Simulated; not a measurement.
Runs of the program on BP. The typed cell holds 2 atoms: a = 2.773 Å, b = 3.741 Å, c = 3.009 Å, α = 60.94°, β = 56.66°, γ = 65.97°.

| screening (1/Å) | gap on the mesh (eV) | pressure (GPa) | largest force (eV/Å) |
| --- | --- | --- | --- |
| 0.15 | none | 26.4 | 1.06 |
| 0.6 | none | (c) | 1.30 |
| 0.1 | none | 26.4 | 1.05 |
| 0.4 | none | 26.6 | (b) |
| 0.3 | none | (a) | 1.12 |
| 0.2 | none | 26.4 | 1.07 |

Alike in all rows: task single point; level HSE06 form with a typed share of exact exchange; potentials or basis built-in PAW; no spin polarisation; cell sheared at random, sigma 0.1, atoms nudged by 0.01 Å; k mesh 6 × 4 × 6; cutoff (eV) 420; smearing fermi-dirac 0.05 eV; the mesh is coarse, so values aren't converged.

**Question.** Fill in the values left out.

**Answer.** (a) 26.5; (b) 1.20; (c) 26.9.

Caveats: all runs use coarse meshes; the PAW data sets come from PBE, with cores solved anew for the run's functional, which leaves a small shift of forces and pressure; forces of over 1 eV/Å show positions far from the minimum, so gaps and moduli don't describe the material at rest; the thresholds are loose for stress.

A gap of «none» marks a metal or a gap under the smearing width.

Time and hardware: 6 timed runs behind this (inputs of 2 atoms) needed 7.8 to 81 s of wall time each (median 20 s), on one NVIDIA H100 GPU, with 2 threads of AMD EPYC 7R13 (Zen 3). The hosts were shared, so the times are rough. The program was a development build.
